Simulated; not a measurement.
Runs of the program on BP. Symmetry: F-43m, No. 216, cubic system. The conventional cell has a = 4.538 Å, b = 4.538 Å, c = 4.538 Å, α = 90.00°, β = 90.00°, γ = 90.00°. P (site symmetry -43m) is surrounded by 4 B at 1.97 Å. B (site symmetry -43m) has 4 P at 1.97 Å as nearest neighbours.

```csv
task,level,potentials or basis,spin,cell,k mesh,cutoff (eV),smearing,other keys,mesh quality,gap on the mesh (eV),pressure (GPa)
electron localisation function,r2SCAN0+D3(BJ),NC with PseudoDojo standard (PBE files),off,as given,6 × 6 × 6,1034,fixed,-,not flagged,(a),(b)
relaxation of cell and atoms,PBEsol+D4,built-in PAW,off,relaxed,15 × 15 × 15,420,fixed,kpoints.mp_grid.grid = 15 × 15 × 15,not flagged,1.10,0.0
relaxation of the atoms,r2SCAN,built-in PAW,off,"atoms relaxed from: atoms moved at random, drawn with an rms of 0.15 Å",8 × 8 × 8,500,fixed,-,not flagged,1.45,-0.1
atomic charges,PBEsol0,PseudoDojo standard (PBEsol files),off,as given,5 × 5 × 5,400,cold 0.05 eV,hamiltonian.pseudopotentials = kind nc; basis.ecutwfc = 400 eV,coarse,2.54,-0.7
atomic charges,revPBE+D3(BJ)-ATM,PseudoDojo standard (PBE files),"collinear, ferromagnetic start",as given,10 × 10 × 10,1034,methfessel-paxton 0.01 eV,-,not flagged,1.30,-6.9
```

Question: Fill in the values left out.

Answer: (a) 2.76; (b) -3.3.

Caveats: some runs use coarse meshes; the potentials were made for another functional, which shifts forces and pressure (some runs); the thresholds are loose for stress (some runs); odd divisions of the mesh miss points on the zone boundary, where band edges often lie, so the gap on the mesh can be too wide (some runs); the PAW data sets come from PBE, with cores solved anew for the run's functional, which leaves a small shift of forces and pressure (some runs); the dispersion damping was fitted for another functional or another form of the correction (some runs); the plane-wave basis is chosen anew once the cell has moved, so the energies of steps on either side of that aren't comparable (some runs); the pressure holds a Pulay correction of +5.5 GPa for the finite cutoff (some runs).

A k mesh can miss the band edges.

Run times: 5 timed runs behind this (inputs of 2 atoms) took 3.7 to 53 s of wall time each (median 17 s), on one thread of Arm Neoverse V1. Among them: PBEsol+D4 cell relaxation, 16 s; r2SCAN relaxation, 53 s. Launch command: `dft run input.yaml --threads 1 --pin off --max-ram 2560MiB --backend cpu --events-out ev --progress --plain --runs-dir out`. This isn't a like-for-like benchmark. The hosts were shared, and the program was a development build.
